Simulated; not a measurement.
**TiPd: do energies and stresses tell the same story?**

Computed with an electronic-structure code, DFT PBE, scalar-relativistic, plane waves, PAW.

Cutoff 420 eV; k points 14×14×14 on the computed 2-atom cell (Γ-centred); Gaussian smearing, width 0.10 eV; no spin polarisation.

Relaxed cell: Pm-3m, a = 3.176 Å, b = 3.176 Å, c = 3.176 Å, α = 90.00°, β = 90.00°, γ = 90.00°, 2 atoms in the primitive cell. Whether it is the stable form of this composition wasn't checked.

Energies at zero smearing and pressures from the stress tensor, at volumes with shape and atoms relaxed:
```tsv
V (Å³/atom)	E − E(first) (meV/atom)	P (GPa)
14.093	0.00	25.84
14.573	-64.65	17.69
15.054	-106.82	10.79
15.534	-129.97	4.95
16.015	-137.01	0.00
16.495	-130.41	-4.19
16.975	-112.27	-7.74
17.616	-73.17	-11.62
```

Q: Check P = −dE/dV between neighbouring volumes, and get the bulk modulus from the pressures alone.

A: With 1 eV/Å³ = 160.2 GPa:
```csv
middle V (Å³/atom),−ΔE/ΔV (GPa),mean P (GPa)
14.333,21.561,21.764
14.813,14.063,14.240
15.294,7.719,7.869
15.774,2.348,2.473
16.255,-2.200,-2.097
16.735,-6.051,-5.964
17.296,-9.780,-9.676
```

The two differ by 0.20 GPa at most. The mean of two end pressures misses the average over a step by about ΔV² P″/12, up to 0.11 GPa here; with that taken off 0.09 GPa remains. The stress is the derivative of the free energy, not of the energy at zero smearing, and with free energies 0.00 GPa remains. Around V = 16.015 Å³/atom, the two neighbours give B = −V ΔP/ΔV = 16.015 × 9.14 / 0.961 = 152.3 GPa, against B0 = 151.3 GPa from the Birch–Murnaghan fit of the energies.

Wall times with 2 atoms in the input, where recorded: PBE single point (8 runs), 3.5 to 22 s each; PBE cell relaxation, 18 s. They ran on one thread of Arm Neoverse V1. Launch command: `dft run input.yaml --threads 1 --pin off --max-ram 2560MiB --backend cpu --events-out ev --progress --plain --runs-dir out`. Each time covers all that its run computed. The hosts were shared with other jobs. The program was a development build.
